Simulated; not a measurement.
# Energy ranking of NaI structures

All numbers below come from an electronic-structure code, DFT PBE, scalar-relativistic, plane waves, PAW. Settings: cutoff 420 eV, Γ-centred meshes no coarser than 0.19 Å⁻¹ for metals and 0.3 Å⁻¹ for insulators (2π included), Gaussian smearing.

These are static lattice energies at zero pressure. Only the structures computed here compete, so a lower one can exist. Weakly bound directions are ill-defined at this level, which has no dispersion term (NaI Cmcm, NaI Pmma, NaI I4_1/amd). Spin–orbit coupling is left out. No run is spin-polarised.

| # | started from | space group | atoms | V (Å³/atom) | ΔE (meV/atom) | gap on mesh (eV) |
| --- | --- | --- | --- | --- | --- | --- |
| 1 | database cell | Fm-3m (No. 225) | 2 | 34.8 | 0 | 3.58 |
| 2 | CrB type, changed | Cmcm (No. 63) | 4 | 40.0 | 46 | 3.55 |
| 3 | database cell | Pmma (No. 51) | 4 | 41.2 | 116 | 2.96 |
| 4 | database cell | I4_1/amd (No. 141) | 4 | 43.6 | 117 | 3.24 |
| 5 | CoSn type, changed | P6/mmm (No. 191) | 6 | 37.2 | 145 | 1.85 |
| 6 | caesium chloride type | Pm-3m (No. 221) | 2 | 33.5 | 156 | 2.28 |

The lowest structure: Space group Fm-3m (No. 225), cubic, a = 6.528 Å. Na is coordinated by 6 I at 3.26 Å; I is coordinated by 6 Na at 3.26 Å. Its energy against the elements is -1.268 eV/atom. The zero of energy is the lowest elemental structures computed at the same level; no fitted shifts are applied.

```
Na I
1.0
     0.00000    3.26410    3.26410
     3.26410    0.00000    3.26410
     3.26410    3.26410    0.00000
Na I
1 1
Direct
  0.00000 0.00000 0.00000
  0.50000 0.50000 0.50000
```

The second: Space group Cmcm (No. 63), orthorhombic, a = 4.479 Å, b = 15.762 Å, c = 4.530 Å. Na is coordinated by 5 I at 3.19–3.20 Å; I has 5 Na at 3.19–3.20 Å.

Time and hardware: 13 of the runs behind this took 2.2 s to 2.8 min of wall time each (median 15 s), on 1 to 4 threads of various Arm Neoverse and Intel Xeon processors (where recorded). Some hosts were shared, so the times are rough. The program was a development build.
